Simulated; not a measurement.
Runs of the program on B2Ru. The structure is orthorhombic, space group Pmmn (No. 59). Conventional cell: a = 2.865 Å, b = 4.645 Å, c = 4.045 Å, α = 90.00°, β = 90.00°, γ = 90.00°. Ru (site symmetry mm2) has 8 B at 2.16 to 2.25 Å as nearest neighbours. B (site symmetry m) is surrounded by 3 B at 1.77 to 1.90 Å.

```tsv
task	level	potentials or basis	k mesh	cutoff (eV)	smearing	basis error allowed	mesh quality	gap on the mesh (eV)	pressure (GPa)	largest force (eV/Å)
phonons	PBEsol	all-electron LAPW, scalar-relativistic	9 × 6 × 7	295	fermi-dirac 0.05 eV	0.002 eV/atom	not flagged	none	-	0.48
single point	PBEsol	all-electron LAPW, scalar-relativistic	9 × 6 × 7	303	fermi-dirac 0.05 eV	0.001 eV/atom	not flagged	none	-4.8	0.48
single point	PBEsol	all-electron LAPW, scalar-relativistic	5 × 4 × 4	278	fermi-dirac 0.03 eV	0.002 eV/atom	coarse	none	(a)	0.50
band structure	LDA	all-electron LAPW, scalar-relativistic	9 × 6 × 7	279	fermi-dirac 0.05 eV	0.002 eV/atom	not flagged	-	-10.5	0.46
band structure	PBEsol	all-electron LAPW, scalar-relativistic	9 × 6 × 7	278	fermi-dirac 0.05 eV	0.002 eV/atom	not flagged	-	-4.8	0.48
band structure	r2SCAN	all-electron LAPW, scalar-relativistic	9 × 6 × 7	278	fermi-dirac 0.05 eV	0.002 eV/atom	not flagged	-	(b)	0.48
density of states	PBEsol	all-electron PAW datasets made for the crystal	9 × 6 × 7	380	fermi-dirac 0.05 eV	-	not flagged	none	-4.8	0.48
```

Alike in all rows: no spin polarisation; cell as given.

Task: Estimate the missing entries.

Result: (a) -4.5; (b) -1.0.

Caveats: some runs use coarse meshes; a metal's response needs a denser mesh (some runs); the k mesh is thin for a metal, which can move the energy by tens of meV per atom (some runs); the program warned that the printed levels may be off, so bands, gaps and densities of states are rough (some runs).

A k mesh can miss the band edges, and the runs leave out spin-orbit coupling on Ru.

A gap of «none» marks a metal or a gap under the smearing width.

Not every run made on this cell is shown here.

Time and hardware: 7 timed runs behind this needed 14 s to 12 min of wall time each (median 24 s), on 4 threads of Arm Neoverse V1 or Intel Xeon at 2.5 GHz (Skylake/Cascade Lake). Of these: PBEsol single point (2 runs, 6 atoms), 14 to 23 s each; PBEsol band structure (6 atoms), 22 s; r2SCAN band structure (6 atoms), 24 s; LDA band structure (6 atoms), 25 s; PBEsol phonon run, 12 min. Launch command: `dft run input.yaml --threads 4 --pin off --max-ram 12288MiB --backend cpu --events-out ev --progress --plain --runs-dir out`. Each time covers all that its run computed. The hosts were shared, so the times are rough. The program was a development build.
